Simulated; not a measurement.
# KNbO3 (Pm-3m): from the listed cell to zero pressure, part 2 of 2

Where does the pressure of KNbO3 (Pm-3m) vanish?

DFT r²SCAN, scalar-relativistic, plane waves, PAW. The steps go on from the part before.

### 5 Next volume, run 4

input.yaml

```yaml
crystal:
  lattice:
    - [3.9891268797, 0.0, 0.0]
    - [0.0, 3.9891268797, 0.0]
    - [0.0, 0.0, 3.9891268797]
  atoms:
    - { symbol: K, position: [0.0, 0.0, 0.0] }
    - { symbol: Nb, position: [0.5, 0.5, 0.5], spin: 0.05 }
    - { symbol: O, position: [0.0, 0.5, 0.5] }
    - { symbol: O, position: [0.5, 0.0, 0.5] }
    - { symbol: O, position: [0.5, 0.5, 0.0] }
basis:
  ecutwfc: 500
  ecutrho_ratio: 4
kpoints:
  mp_grid: { grid: [6, 6, 6] }
hamiltonian:
  xc: r2scan
scf:
  occupations: { method: gaussian, width: 0.05 }
output:
  forces: true
  stress: true
  eigenvalues: true
  populations: true
magnetization:
  spin_polarized: true
```

The run is started by

```bash
$ dft run input.yaml --threads 2 --pin off --max-ram 5120MiB --backend cpu --events-out ev --progress --plain --runs-dir out
```

Standard output, shortened:

```text
Warning: RAYON_NUM_THREADS=2 ignored (pool sized by the plan → 2); use --threads N
[...]
Pseudopotentials: kind: paw
Pseudopotential: K, paw, valence charge 9, recommended cutoff 500 eV (meta_gga), K.paw
Pseudopotential: Nb, paw, valence charge 13, recommended cutoff 500 eV (meta_gga), Nb.paw
Pseudopotential: O, paw, valence charge 6, recommended cutoff 500 eV (meta_gga), O.paw
Functional definition: r2SCAN
[...]
Crystal: 5 atoms, lattice volume = 63.480 Å³
Basis set: ecut = 500 eV, 1575 PW (Γ), exchange–correlation on 120×120×120 points (64 copies of the dense FFT grid, shifted against one another)
Bands: 26, of which v1, the nominal top of the filled ones, is band 20 counted from 1 (19 counted from 0)
Symmetry: 48 space group operations
Space group: Pm-3m (ITA 221), of the structure as read, at distance tolerance 4.0e-5 Å
Magnetic group: BNS 221.92 (UNI 1594), of the structure as read, at distance tolerance 4.0e-5 Å
k-points: 20 of 216
[...]
Starting moments: Σ|m| = 0.05 μB on 1 of 5 sites
[...]
WARN: the starting moments were not kept: the SCF closed with an absolute magnetisation of 9.9e-6 μB, where they sum to 0.05 μB in size (1 site). That is at most 0.1 of that sum. Measured as dr2_m measures the in/out step, that magnetisation stands 2.2e-11 eV from none, at or under the [...]
Free energy (F): -7817.896011 eV
[...]
E sigma→0 (E₀):  -7817.896011 eV
Fermi energy:    9.153506 eV
[...]
--- Forces (eV/Å), atoms counted from 1 ---
  atom   1  K     -0.00000000     0.00000000     0.00000000
  atom   2  Nb     0.00000000    -0.00000000     0.00000000
  atom   3  O      0.00000000    -0.00000000    -0.00000000
  atom   4  O      0.00000000    -0.00000000     0.00000000
  atom   5  O      0.00000000     0.00000000    -0.00000000
[...]
--- Stress (GPa, compression-positive) ---
        1.056011      -0.000000       0.000000
       -0.000000       1.056011       0.000000
        0.000000       0.000000       1.056011
  P = ⅓ Tr σ = 1.0560 GPa (10.560 kbar)
--- Band table (eV; the first three rows and the last of 40) ---
[... band rows left out ...]
[...]
--- Löwdin populations: 5 sites ---
  site symbol       q [e]    m [muB]
     0      K      8.1844     0.0000
     1     Nb     11.3931     0.0000
     2      O      6.7391    -0.0000
     3      O      6.7391    -0.0000
     4      O      6.7391    -0.0000
  spilling = 0.005127 (of n_electrons = 40.000000)
```

It took 16 s on 2 threads of Arm Neoverse N1, shared host; peak memory 0.5 GiB.

This gives: volume 12.696 Å³/atom, pressure 1.06 GPa, gap on the mesh 1.96 eV, no moment left.

### 6 A new volume, run 5

input.yaml, as its differences from that of step 5:

```diff
@@ -2,5 +2,5 @@
   lattice:
-    - [3.9891268797, 0.0, 0.0]
-    - [0.0, 3.9891268797, 0.0]
-    - [0.0, 0.0, 3.9891268797]
+    - [3.9962396147, 0.0, 0.0]
+    - [0.0, 3.9962396147, 0.0]
+    - [0.0, 0.0, 3.9962396147]
   atoms:
```

The run is started by

```bash
$ dft run input.yaml --threads 2 --pin off --max-ram 5120MiB --backend cpu --events-out ev --progress --plain --runs-dir out
```

Standard output, shortened:

```text
Warning: RAYON_NUM_THREADS=2 ignored (pool sized by the plan → 2); use --threads N
[...]
Pseudopotentials: kind: paw
Pseudopotential: K, paw, valence charge 9, recommended cutoff 500 eV (meta_gga), K.paw
Pseudopotential: Nb, paw, valence charge 13, recommended cutoff 500 eV (meta_gga), Nb.paw
Pseudopotential: O, paw, valence charge 6, recommended cutoff 500 eV (meta_gga), O.paw
Functional definition: r2SCAN
[...]
Crystal: 5 atoms, lattice volume = 63.820 Å³
Basis set: ecut = 500 eV, 1647 PW (Γ), exchange–correlation on 120×120×120 points (64 copies of the dense FFT grid, shifted against one another)
Bands: 26, of which v1, the nominal top of the filled ones, is band 20 counted from 1 (19 counted from 0)
Symmetry: 48 space group operations
Space group: Pm-3m (ITA 221), of the structure as read, at distance tolerance 4.0e-5 Å
Magnetic group: BNS 221.92 (UNI 1594), of the structure as read, at distance tolerance 4.0e-5 Å
k-points: 20 of 216
[...]
Starting moments: Σ|m| = 0.05 μB on 1 of 5 sites
[...]
WARN: the starting moments were not kept: the SCF closed with an absolute magnetisation of 9.7e-6 μB, where they sum to 0.05 μB in size (1 site). That is at most 0.1 of that sum. Measured as dr2_m measures the in/out step, that magnetisation stands 2.1e-11 eV from none, at or under the [...]
Free energy (F): -7817.897142 eV
[...]
E sigma→0 (E₀):  -7817.897142 eV
Fermi energy:    9.074333 eV
[...]
--- Forces (eV/Å), atoms counted from 1 ---
  atom   1  K      0.00000000     0.00000000     0.00000000
  atom   2  Nb     0.00000000     0.00000000     0.00000000
  atom   3  O      0.00000000    -0.00000000     0.00000000
  atom   4  O      0.00000000    -0.00000000     0.00000000
  atom   5  O      0.00000000     0.00000000    -0.00000000
[...]
--- Stress (GPa, compression-positive) ---
       -0.000336       0.000000       0.000000
        0.000000      -0.000336       0.000000
        0.000000       0.000000      -0.000336
  P = ⅓ Tr σ = -0.0003 GPa (-0.003 kbar)
--- Band table (eV; the first three rows and the last of 40) ---
[... band rows left out ...]
[...]
--- Löwdin populations: 5 sites ---
  site symbol       q [e]    m [muB]
     0      K      8.1847     0.0000
     1     Nb     11.3919     0.0000
     2      O      6.7396    -0.0000
     3      O      6.7396    -0.0000
     4      O      6.7396    -0.0000
  spilling = 0.005119 (of n_electrons = 40.000000)
```

It took 15 s on 2 threads of Arm Neoverse N1, shared host; peak memory 0.5 GiB.

Read off: volume 12.764 Å³/atom, pressure 0.00 GPa, gap on the mesh 1.95 eV, no moment left.

### 7 The runs together

| run | functional | volume (Å³/atom) | pressure (GPa) | energy from the first of its functional (meV/atom) | k mesh |
| --- | --- | --- | --- | --- | --- |
| 1 | PBE | 13.082 | -0.36 | 0.0 | 6×6×6 |
| 2 | PBE | 13.030 | 0.34 | 0.0 | 6×6×6 |
| 3 | r2SCAN | 13.030 | -3.84 | 0.0 | 6×6×6 |
| 4 | r2SCAN | 12.696 | 1.06 | -3.0 | 6×6×6 |
| 5 | r2SCAN | 12.764 | 0.00 | -3.3 | 6×6×6 |

The functional changes along the chain: a cheaper one finds the volume first.

### 8 What came out

This closing draws on all 2 parts. Changes of volume or cell count from the first structure of part 1.

| quantity | value |
| --- | --- |
| volume | 12.764 Å³/atom |
| pressure | 0.00 GPa |
| conventional cell | a = 3.996 Å, b = 3.996 Å, c = 3.996 Å, α = 90.00°, β = 90.00°, γ = 90.00° |
| gap on the mesh | 1.95 eV |

In words: The volume went from 13.08 to 12.76 Å³/atom (-2.4 %), where 0.00 GPa is left. 

These are semilocal Kohn-Sham gaps, which aren't the measured quantity. Such gaps usually fall short of the measured ones.
